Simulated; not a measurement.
## BaHCl: input, output and frames of a trajectory

These are results of an electronic-structure code, DFT PBE, scalar-relativistic, plane waves, PAW, not measurements. Cutoff 420 eV, shifted (0.5, 0.5, 0.5 steps) 2×2×2 k-points, Fermi–Dirac smearing of 0.039 eV. The mesh is coarse. No spin polarisation.

18 atoms, starting at 1.01 times the perfect crystal's volume (space group P4/nmm, the cell as given, not relaxed at this level); Langevin thermostat and barostat at 450 K (friction 0.02 fs⁻¹), target pressure 10 GPa; 34 steps of 0.25 fs. The run is short and not equilibrated. The steps keep the starting cell's plane waves.

Self-consistency was reached.

It took 59 s on 4 threads of Intel(R) Xeon(R) Platinum 8488C (Sapphire Rapids), on a shared host, peak memory 1 GiB.

Command:
```bash
dft run input.yaml --threads 4 --pin off --max-ram 5120MiB --backend cpu --events-out ev --progress --plain --runs-dir out
```

Input:
```yaml
crystal:
  lattice:
    - [-4.4226446259, 4.4226446259, 0.0]
    - [0.0, 0.0, -7.2259270861]
    - [-4.4226446259, -8.8452892517, 0.0]
  atoms:
    - { symbol: Ba, position: [0.5, 0.785, 0.5] }
    - { symbol: Ba, position: [0.8333333333, 0.785, 0.1666666667] }
    - { symbol: Ba, position: [0.1666666667, 0.785, 0.8333333333] }
    - { symbol: Ba, position: [0.0, 0.215, 0.5] }
    - { symbol: Ba, position: [0.3333333333, 0.215, 0.1666666667] }
    - { symbol: Ba, position: [0.6666666667, 0.215, 0.8333333333] }
    - { symbol: H, position: [0.3333333333, 0.0, 0.6666666667] }
    - { symbol: H, position: [0.6666666667, 0.0, 0.3333333333] }
    - { symbol: H, position: [0.0, 0.0, 0.0] }
    - { symbol: H, position: [0.1666666667, 0.0, 0.3333333333] }
    - { symbol: H, position: [0.5, 0.0, 0.0] }
    - { symbol: H, position: [0.8333333333, 0.0, 0.6666666667] }
    - { symbol: Cl, position: [0.5, 0.35, 0.5] }
    - { symbol: Cl, position: [0.8333333333, 0.35, 0.1666666667] }
    - { symbol: Cl, position: [0.1666666667, 0.35, 0.8333333333] }
    - { symbol: Cl, position: [0.0, 0.65, 0.5] }
    - { symbol: Cl, position: [0.3333333333, 0.65, 0.1666666667] }
    - { symbol: Cl, position: [0.6666666667, 0.65, 0.8333333333] }
basis:
  ecutwfc: 420
kpoints:
  mp_grid: { grid: [2, 2, 2], shift: [0.5, 0.5, 0.5] }
hamiltonian:
  xc: pbe
scf:
  occupations: { method: fermi_dirac, width: 0.0388 }
  lower_state_search: "off"
  convergence: { dr2_threshold: 1.0e-07 }
output:
  forces: true
  stress: true
md:
  timestep: 0.25
  n_steps: 34
  ensemble: npt_langevin
  temperature: 450.0
  initial_velocities: maxwell_boltzmann
  seed: 37516
  friction: 0.02
  pressure: 10.0
```

Output (its end):
```
...
  E_kinetic    = 2067.680493
  E_local      = -3004.612074  (includes V_loc(G=0)·N_el)
  E_nonlocal   = 520.421357
  E_hartree    = 927.533120
  E_xc         = -1714.452782
  E_vxc        = -1627.602294  (∫ρ·V_xc dr)
  E_paw        = -35313.570444  (= ΣΔE_a)
  E_vpaw       = -199.484629  (= ΣTr[D̂ρ^β])
  E_aug_tail   = -0.006444  (compensation charges beyond the density's cutoff)
  E_ewald      = -5780.855386
  E_smearing   = -0.000000  (= −TS)
  E_closure    = 0.000000  (closes the sum)
  Σ components = -42297.862159   (vs F -42297.862159, Δ=0.00e0)
--- Forces (eV/Å), atoms counted from 1 ---
  atom   1  Ba     0.11906133    -0.06710394    -0.31360822
  atom   2  Ba     0.01518331    -0.01878751    -0.24843215
  atom   3  Ba    -0.01290538     0.04551267    -0.31497618
  atom   4  Ba    -0.13208991    -0.13404990     0.06136793
  atom   5  Ba    -0.07479847    -0.08178119     0.52957446
  atom   6  Ba     0.04336745     0.01926932     0.43543016
  atom   7  H     -0.29093344     0.23291888     0.38322725
  atom   8  H      0.67087316     0.04312414     0.30067209
  atom   9  H      0.11204622    -0.30764305    -0.04556544
  atom  10  H     -0.41102724     0.19388782    -0.14395525
  atom  11  H      0.31664570     0.25232151    -0.21661368
  atom  12  H     -0.24510719    -0.06043796     0.01945964
  atom  13  Cl    -0.03057326    -0.01635999    -0.07261016
  atom  14  Cl    -0.03939397     0.04108559     0.18974251
  atom  15  Cl    -0.06916717    -0.08344409     0.01328519
  atom  16  Cl    -0.03125755    -0.09363758    -0.14093931
  atom  17  Cl    -0.07253260    -0.01646324    -0.22574805
  atom  18  Cl     0.13260709     0.05158632    -0.21030971
  max |Σ_I F_I| component: 2.21e-6 eV/Å
--- Stress (GPa, compression-positive) ---
        1.588882       0.000585       0.155295
        0.000585       1.383319       0.058091
        0.155295       0.058091       2.129329
  P = ⅓ Tr σ = 1.7005 GPa (17.005 kbar)
--- MD trajectory: 34 steps, t = 0.0 → 8.5 fs ---
  final state: T = 224.0 K   F+E_penalty+E_count = -42297.86207930 eV   E_kin = 0.521079 eV
  conserved energy: peak-to-peak 7.142e-5 eV (3.968e-6 eV/atom) over 8.5 fs
  cell: V = 408.4441 Å³ at the end; means of 35 rows, the approach among them: V = 418.5725 Å³, P_inst = 0.8533 GPa
  mean static stress (GPa): xx 0.5163  yy 0.4331  zz 1.0604  yz 0.0229  xz 0.0606  xy -0.0011
  the result is of one more SCF, on plane waves selected at the last cell: its energy does not rank with the rows'
```

Frames along the run (Å, eV/Å; dE is the potential energy from the first frame):

```xyz
18
Lattice="-4.423 4.423 0.000 0.000 0.000 -7.226 -4.423 -8.845 0.000" Properties=species:S:1:pos:R:3:forces:R:3 pbc="T T T" time_fs=0.00 dE_eV=0.0000 T_K=425
Ba   -4.423   -2.211   -5.672    0.000    0.000   -0.363
Ba   -4.423    2.211   -5.672    0.000    0.000   -0.363
Ba   -4.423   -6.634   -5.672    0.000    0.000   -0.363
Ba   -2.211   -4.423   -1.554    0.000    0.000    0.363
Ba   -2.211    0.000   -1.554    0.000    0.000    0.363
Ba   -6.634   -4.423   -1.554    0.000    0.000    0.363
H    -4.423   -4.423    0.000    0.000    0.000    0.000
H    -4.423    0.000    0.000    0.000    0.000    0.000
H     0.000    0.000    0.000    0.000    0.000    0.000
H    -2.211   -2.211    0.000    0.000    0.000    0.000
H    -2.211    2.211    0.000    0.000    0.000    0.000
H    -6.634   -2.211    0.000    0.000    0.000    0.000
Cl   -4.423   -2.211   -2.529    0.000    0.000    0.085
Cl   -4.423    2.211   -2.529    0.000    0.000    0.085
Cl   -4.423   -6.634   -2.529    0.000    0.000    0.085
Cl   -2.211   -4.423   -4.697    0.000    0.000   -0.085
Cl   -2.211    0.000   -4.697    0.000    0.000   -0.085
Cl   -6.634   -4.423   -4.697    0.000    0.000   -0.085
18
Lattice="-4.422 4.422 0.000 0.000 0.000 -7.225 -4.422 -8.845 0.000" Properties=species:S:1:pos:R:3:forces:R:3 pbc="T T T" time_fs=0.75 dE_eV=0.0050 T_K=423
Ba   -4.423   -2.211   -5.673    0.017   -0.013   -0.363
Ba   -4.424    2.210   -5.672   -0.008   -0.001   -0.362
Ba   -4.422   -6.633   -5.673    0.008    0.007   -0.363
Ba   -2.210   -4.420   -1.553    0.003   -0.021    0.340
Ba   -2.211    0.000   -1.555   -0.018   -0.012    0.377
Ba   -6.634   -4.424   -1.554    0.008    0.005    0.371
H    -4.409   -4.437   -0.021   -0.031    0.020    0.043
H    -4.454   -0.012   -0.012    0.068    0.018    0.027
H    -0.008    0.025    0.002    0.014   -0.042   -0.004
H    -2.189   -2.221    0.003   -0.040    0.028   -0.004
H    -2.233    2.197    0.011    0.034    0.026   -0.019
H    -6.607   -2.214   -0.001   -0.047   -0.006    0.006
Cl   -4.420   -2.212   -2.524   -0.001    0.000    0.063
Cl   -4.418    2.210   -2.531   -0.001    0.010    0.091
Cl   -4.421   -6.633   -2.527   -0.009   -0.008    0.078
Cl   -2.211   -4.420   -4.696   -0.001   -0.010   -0.088
Cl   -2.211   -0.001   -4.694   -0.006   -0.001   -0.095
Cl   -6.636   -4.421   -4.694    0.010    0.000   -0.098
18
Lattice="-4.421 4.421 0.000 0.000 0.000 -7.223 -4.421 -8.842 0.000" Properties=species:S:1:pos:R:3:forces:R:3 pbc="T T T" time_fs=1.50 dE_eV=0.0193 T_K=400
Ba   -4.422   -2.210   -5.672    0.036   -0.024   -0.361
Ba   -4.424    2.207   -5.670   -0.015   -0.004   -0.357
Ba   -4.421   -6.631   -5.672    0.016    0.014   -0.360
Ba   -2.208   -4.417   -1.552    0.003   -0.042    0.313
Ba   -2.210    0.000   -1.557   -0.035   -0.024    0.391
Ba   -6.633   -4.424   -1.553    0.018    0.010    0.376
H    -4.393   -4.451   -0.041   -0.066    0.038    0.087
H    -4.483   -0.025   -0.023    0.137    0.037    0.056
H    -0.017    0.047    0.003    0.032   -0.079   -0.008
H    -2.167   -2.228    0.007   -0.080    0.053   -0.011
H    -2.250    2.182    0.023    0.064    0.049   -0.041
H    -6.579   -2.218   -0.003   -0.096   -0.011    0.012
Cl   -4.417   -2.212   -2.518   -0.001   -0.001    0.043
Cl   -4.413    2.209   -2.532   -0.003    0.019    0.099
Cl   -4.418   -6.631   -2.525   -0.018   -0.016    0.072
Cl   -2.211   -4.417   -4.693   -0.002   -0.020   -0.093
Cl   -2.210   -0.003   -4.690   -0.011   -0.002   -0.106
Cl   -6.637   -4.419   -4.690    0.019    0.002   -0.112
18
Lattice="-4.419 4.419 0.000 0.000 0.000 -7.219 -4.419 -8.837 0.000" Properties=species:S:1:pos:R:3:forces:R:3 pbc="T T T" time_fs=2.25 dE_eV=0.0418 T_K=381
Ba   -4.420   -2.209   -5.671    0.053   -0.031   -0.356
Ba   -4.424    2.205   -5.666   -0.024   -0.006   -0.349
Ba   -4.419   -6.627   -5.669    0.019    0.020   -0.355
Ba   -2.206   -4.412   -1.551   -0.001   -0.058    0.285
Ba   -2.208    0.000   -1.559   -0.051   -0.032    0.404
Ba   -6.630   -4.424   -1.552    0.024    0.015    0.384
H    -4.375   -4.463   -0.059   -0.103    0.057    0.126
H    -4.512   -0.035   -0.032    0.209    0.052    0.085
H    -0.028    0.066    0.004    0.053   -0.112   -0.014
H    -2.145   -2.231    0.010   -0.120    0.069   -0.018
H    -2.268    2.167    0.035    0.097    0.074   -0.065
H    -6.554   -2.219   -0.005   -0.135   -0.020    0.016
Cl   -4.412   -2.211   -2.511   -0.003   -0.003    0.025
Cl   -4.407    2.207   -2.533   -0.004    0.026    0.107
Cl   -4.414   -6.627   -2.522   -0.025   -0.024    0.067
Cl   -2.211   -4.413   -4.690   -0.002   -0.028   -0.099
Cl   -2.208   -0.003   -4.685   -0.017   -0.004   -0.116
Cl   -6.636   -4.417   -4.685    0.030    0.004   -0.126
18
Lattice="-4.415 4.415 0.000 0.000 0.000 -7.214 -4.415 -8.831 0.000" Properties=species:S:1:pos:R:3:forces:R:3 pbc="T T T" time_fs=3.00 dE_eV=0.0716 T_K=342
Ba   -4.417   -2.207   -5.668    0.068   -0.036   -0.352
Ba   -4.422    2.202   -5.662   -0.032   -0.007   -0.337
Ba   -4.415   -6.622   -5.665    0.020    0.026   -0.349
Ba   -2.203   -4.408   -1.549   -0.008   -0.071    0.253
Ba   -2.207    0.000   -1.560   -0.063   -0.037    0.419
Ba   -6.625   -4.422   -1.551    0.030    0.021    0.392
H    -4.356   -4.478   -0.077   -0.145    0.083    0.166
H    -4.539   -0.042   -0.043    0.281    0.059    0.120
H    -0.036    0.083    0.005    0.068   -0.143   -0.022
H    -2.127   -2.233    0.013   -0.157    0.084   -0.026
H    -2.285    2.153    0.048    0.132    0.094   -0.093
H    -6.533   -2.217   -0.003   -0.164   -0.032    0.013
Cl   -4.407   -2.209   -2.504   -0.007   -0.005    0.008
Cl   -4.400    2.205   -2.532   -0.006    0.034    0.115
Cl   -4.410   -6.622   -2.519   -0.031   -0.034    0.062
Cl   -2.210   -4.408   -4.685   -0.003   -0.035   -0.106
Cl   -2.206   -0.004   -4.679   -0.026   -0.007   -0.126
Cl   -6.635   -4.413   -4.680    0.042    0.008   -0.138
18
Lattice="-4.411 4.411 0.000 0.000 0.000 -7.207 -4.411 -8.822 0.000" Properties=species:S:1:pos:R:3:forces:R:3 pbc="T T T" time_fs=3.75 dE_eV=0.1075 T_K=311
Ba   -4.414   -2.205   -5.664    0.081   -0.040   -0.347
Ba   -4.420    2.199   -5.656   -0.040   -0.008   -0.322
Ba   -4.411   -6.616   -5.661    0.019    0.030   -0.343
Ba   -2.199   -4.402   -1.548   -0.019   -0.084    0.221
Ba   -2.205   -0.001   -1.560   -0.073   -0.042    0.433
Ba   -6.620   -4.420   -1.549    0.035    0.023    0.398
H    -4.339   -4.492   -0.096   -0.182    0.108    0.206
H    -4.564   -0.045   -0.051    0.352    0.060    0.154
H    -0.043    0.099    0.007    0.081   -0.171   -0.030
H    -2.110   -2.234    0.017   -0.193    0.098   -0.037
H    -2.300    2.136    0.060    0.167    0.117   -0.119
H    -6.513   -2.217   -0.001   -0.189   -0.041    0.010
Cl   -4.401   -2.207   -2.497   -0.011   -0.006   -0.008
Cl   -4.393    2.203   -2.531   -0.007    0.039    0.123
Cl   -4.405   -6.616   -2.516   -0.037   -0.042    0.058
Cl   -2.208   -4.403   -4.679   -0.005   -0.042   -0.112
Cl   -2.203   -0.004   -4.673   -0.034   -0.011   -0.136
Cl   -6.632   -4.409   -4.674    0.053    0.012   -0.149
18
Lattice="-4.405 4.405 0.000 0.000 0.000 -7.196 -4.405 -8.809 0.000" Properties=species:S:1:pos:R:3:forces:R:3 pbc="T T T" time_fs=4.75 dE_eV=0.1627 T_K=270
Ba   -4.407   -2.201   -5.657    0.096   -0.044   -0.339
Ba   -4.416    2.195   -5.647   -0.045   -0.009   -0.304
Ba   -4.404   -6.606   -5.652    0.017    0.038   -0.337
Ba   -2.194   -4.394   -1.546   -0.038   -0.097    0.176
Ba   -2.202   -0.001   -1.561   -0.081   -0.048    0.453
Ba   -6.610   -4.415   -1.546    0.041    0.025    0.406
H    -4.318   -4.505   -0.117   -0.228    0.133    0.254
H    -4.591   -0.049   -0.058    0.442    0.061    0.196
H    -0.050    0.119    0.006    0.095   -0.210   -0.035
H    -2.088   -2.236    0.021   -0.238    0.118   -0.050
H    -2.316    2.112    0.077    0.208    0.148   -0.155
H    -6.488   -2.214   -0.002   -0.216   -0.051    0.011
Cl   -4.392   -2.204   -2.486   -0.015   -0.008   -0.027
Cl   -4.382    2.200   -2.528   -0.009    0.045    0.134
Cl   -4.397   -6.605   -2.510   -0.045   -0.052    0.052
Cl   -2.204   -4.394   -4.672   -0.009   -0.051   -0.120
Cl   -2.198   -0.005   -4.661   -0.043   -0.015   -0.152
Cl   -6.626   -4.404   -4.665    0.069    0.019   -0.163
18
Lattice="-4.399 4.399 0.000 0.000 0.000 -7.187 -4.399 -8.797 0.000" Properties=species:S:1:pos:R:3:forces:R:3 pbc="T T T" time_fs=5.50 dE_eV=0.2074 T_K=263
Ba   -4.402   -2.197   -5.651    0.102   -0.047   -0.337
Ba   -4.412    2.191   -5.639   -0.045   -0.012   -0.296
Ba   -4.398   -6.597   -5.645    0.015    0.045   -0.336
Ba   -2.190   -4.387   -1.544   -0.056   -0.105    0.138
Ba   -2.199   -0.001   -1.560   -0.084   -0.054    0.465
Ba   -6.602   -4.410   -1.544    0.045    0.028    0.410
H    -4.303   -4.509   -0.133   -0.260    0.146    0.293
H    -4.608   -0.051   -0.064    0.506    0.061    0.231
H    -0.053    0.133    0.002    0.103   -0.238   -0.033
H    -2.073   -2.237    0.023   -0.269    0.132   -0.056
H    -2.323    2.092    0.085    0.231    0.174   -0.171
H    -6.474   -2.211   -0.005   -0.226   -0.059    0.020
Cl   -4.385   -2.200   -2.477   -0.019   -0.009   -0.043
Cl   -4.373    2.198   -2.525   -0.012    0.047    0.141
Cl   -4.390   -6.595   -2.506   -0.051   -0.060    0.044
Cl   -2.201   -4.386   -4.665   -0.012   -0.057   -0.127
Cl   -2.194   -0.006   -4.652   -0.049   -0.018   -0.168
Cl   -6.620   -4.399   -4.659    0.080    0.025   -0.175
18
Lattice="-4.392 4.392 0.000 0.000 0.000 -7.176 -4.392 -8.784 0.000" Properties=species:S:1:pos:R:3:forces:R:3 pbc="T T T" time_fs=6.25 dE_eV=0.2555 T_K=266
Ba   -4.395   -2.193   -5.644    0.110   -0.051   -0.332
Ba   -4.407    2.188   -5.630   -0.042   -0.016   -0.286
Ba   -4.391   -6.587   -5.637    0.011    0.047   -0.334
Ba   -2.185   -4.380   -1.542   -0.075   -0.112    0.105
Ba   -2.195   -0.001   -1.560   -0.088   -0.062    0.478
Ba   -6.592   -4.405   -1.542    0.048    0.028    0.415
H    -4.290   -4.516   -0.148   -0.286    0.165    0.327
H    -4.621   -0.051   -0.068    0.565    0.056    0.262
H    -0.057    0.141    0.000    0.112   -0.257   -0.033
H    -2.059   -2.240    0.028   -0.302    0.149   -0.071
H    -2.330    2.072    0.092    0.257    0.199   -0.186
H    -6.459   -2.210   -0.006   -0.236   -0.063    0.022
Cl   -4.376   -2.197   -2.468   -0.024   -0.011   -0.055
Cl   -4.363    2.195   -2.522   -0.016    0.048    0.151
Cl   -4.382   -6.585   -2.501   -0.056   -0.067    0.037
Cl   -2.196   -4.378   -4.658   -0.017   -0.065   -0.132
Cl   -2.190   -0.007   -4.642   -0.055   -0.019   -0.183
Cl   -6.614   -4.394   -4.653    0.094    0.031   -0.184
18
Lattice="-4.385 4.385 0.000 0.000 0.000 -7.164 -4.385 -8.770 0.000" Properties=species:S:1:pos:R:3:forces:R:3 pbc="T T T" time_fs=7.00 dE_eV=0.3067 T_K=222
Ba   -4.388   -2.188   -5.636    0.115   -0.057   -0.328
Ba   -4.402    2.184   -5.620   -0.032   -0.019   -0.274
Ba   -4.383   -6.576   -5.628    0.004    0.047   -0.331
Ba   -2.179   -4.372   -1.540   -0.096   -0.120    0.077
Ba   -2.192   -0.001   -1.558   -0.087   -0.068    0.493
Ba   -6.581   -4.399   -1.540    0.047    0.025    0.420
H    -4.280   -4.524   -0.162   -0.300    0.189    0.357
H    -4.631   -0.050   -0.070    0.617    0.050    0.288
H    -0.060    0.149   -0.002    0.117   -0.274   -0.034
H    -2.044   -2.244    0.035   -0.338    0.167   -0.092
H    -2.337    2.055    0.098    0.282    0.219   -0.201
H    -6.445   -2.207   -0.007   -0.242   -0.065    0.024
Cl   -4.368   -2.193   -2.460   -0.027   -0.012   -0.064
Cl   -4.352    2.192   -2.520   -0.021    0.048    0.165
Cl   -4.373   -6.573   -2.495   -0.061   -0.075    0.028
Cl   -2.192   -4.369   -4.650   -0.023   -0.074   -0.137
Cl   -2.185   -0.008   -4.631   -0.062   -0.019   -0.199
Cl   -6.606   -4.388   -4.645    0.108    0.039   -0.194
18
Lattice="-4.377 4.377 0.000 0.000 0.000 -7.151 -4.377 -8.753 0.000" Properties=species:S:1:pos:R:3:forces:R:3 pbc="T T T" time_fs=7.75 dE_eV=0.3545 T_K=202
Ba   -4.380   -2.184   -5.627    0.118   -0.062   -0.322
Ba   -4.396    2.180   -5.609   -0.013   -0.019   -0.260
Ba   -4.374   -6.564   -5.619   -0.004    0.048   -0.324
Ba   -2.174   -4.363   -1.537   -0.116   -0.128    0.062
Ba   -2.187   -0.001   -1.557   -0.082   -0.075    0.512
Ba   -6.569   -4.391   -1.538    0.046    0.022    0.428
H    -4.274   -4.528   -0.172   -0.301    0.210    0.376
H    -4.633   -0.051   -0.069    0.653    0.047    0.301
H    -0.059    0.155   -0.001    0.115   -0.292   -0.042
H    -2.028   -2.247    0.042   -0.377    0.182   -0.116
H    -2.340    2.039    0.101    0.302    0.235   -0.212
H    -6.432   -2.204   -0.006   -0.245   -0.064    0.023
Cl   -4.358   -2.188   -2.451   -0.030   -0.014   -0.069
Cl   -4.341    2.189   -2.516   -0.029    0.046    0.178
Cl   -4.362   -6.561   -2.489   -0.066   -0.080    0.021
Cl   -2.187   -4.359   -4.642   -0.027   -0.083   -0.141
Cl   -2.181   -0.010   -4.620   -0.067   -0.019   -0.213
Cl   -6.597   -4.382   -4.636    0.121    0.045   -0.203
18
Lattice="-4.368 4.368 0.000 0.000 0.000 -7.136 -4.368 -8.736 0.000" Properties=species:S:1:pos:R:3:forces:R:3 pbc="T T T" time_fs=8.50 dE_eV=0.3978 T_K=224
Ba   -4.371   -2.179   -5.618    0.119   -0.067   -0.314
Ba   -4.389    2.176   -5.597    0.015   -0.019   -0.248
Ba   -4.365   -6.550   -5.609   -0.013    0.046   -0.315
Ba   -2.168   -4.354   -1.535   -0.132   -0.134    0.061
Ba   -2.183   -0.001   -1.555   -0.075   -0.082    0.530
Ba   -6.556   -4.383   -1.535    0.043    0.019    0.435
H    -4.270   -4.531   -0.177   -0.291    0.233    0.383
H    -4.629   -0.050   -0.064    0.671    0.043    0.301
H    -0.058    0.160   -0.002    0.112   -0.308   -0.046
H    -2.016   -2.250    0.050   -0.411    0.194   -0.144
H    -2.341    2.023    0.103    0.317    0.252   -0.217
H    -6.419   -2.201   -0.004   -0.245   -0.060    0.019
Cl   -4.349   -2.183   -2.442   -0.031   -0.016   -0.073
Cl   -4.328    2.185   -2.511   -0.039    0.041    0.190
Cl   -4.351   -6.547   -2.482   -0.069   -0.083    0.013
Cl   -2.182   -4.347   -4.633   -0.031   -0.094   -0.141
Cl   -2.175   -0.012   -4.609   -0.073   -0.016   -0.226
Cl   -6.587   -4.375   -4.627    0.133    0.052   -0.210
```